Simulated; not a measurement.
Crystal: SrCu2As2.

```
Sr As Cu
1.0
    -2.09277    2.09277    5.41093
     2.09277   -2.09277    5.41093
     2.09277    2.09277   -5.41093
Sr As Cu
1 2 2
Direct
  0.00000 0.00000 0.00000
  0.37027 0.37027 0.00000
  0.62973 0.62973 0.00000
  0.75000 0.25000 0.50000
  0.25000 0.75000 0.50000
```

The cell is a database's computed one.

```yaml
Program: an electronic-structure code
Task: relaxation of cell and atoms
Functional: PBEsol
Potentials_or_basis: built-in PAW
Cutoff: "420 eV (not typed: the program's choice for these potentials)"
k_mesh: 9 × 9 × 9
Occupations: fermi-dirac, width 0.05 eV
Spin: no spin polarisation
```

At the start: volume 18.96 Å³/atom.

Q: Where does the relaxation end?

A: It ends after 6 steps and the volume is 18.41 Å³/atom (-2.9 %); space group I4/mmm (No. 139, to 0.05 Å).

The path:
```csv
step,energy change (eV),largest force (eV/Å),volume (Å³)
1,0.0000,0.0256,94.79
2,-0.0193,0.1118,91.92
3,-0.0206,0.0372,92.09
4,-0.0209,0.0023,92.05
5,-0.0209,0.0038,92.06
6,-0.0202,0.0038,92.06
```

Final structure:
```yaml
crystal:
  lattice:
    - [-2.06558, 2.06558, 5.39447]
    - [2.06558, -2.06558, 5.39447]
    - [2.06558, 2.06558, -5.39447]
  atoms:
    - { symbol: Sr, position: [0.00000, 0.00000, 0.00000] }
    - { symbol: As, position: [0.37113, 0.37113, 0.00000] }
    - { symbol: As, position: [0.62887, 0.62887, 0.00000] }
    - { symbol: Cu, position: [0.75000, 0.25000, 0.50000] }
    - { symbol: Cu, position: [0.25000, 0.75000, 0.50000] }
```

Caveat: the plane-wave basis is chosen anew once the cell has moved, so the energies of steps on either side of that aren't comparable; the PAW data sets come from PBE, with cores solved anew for the run's functional, which leaves a small shift of forces and pressure.

Timing: the PBEsol cell relaxation behind this (5 atoms in its input) took 14 s of wall time on 2 threads of AMD EPYC 9R45 (Zen 5), with a peak memory of 0.63 GiB. The command was `dft run input.yaml --threads 2 --pin off --max-ram 5632MiB --backend cpu --events-out ev --progress --plain --runs-dir out`. The host was shared with other jobs. The program was a development build.
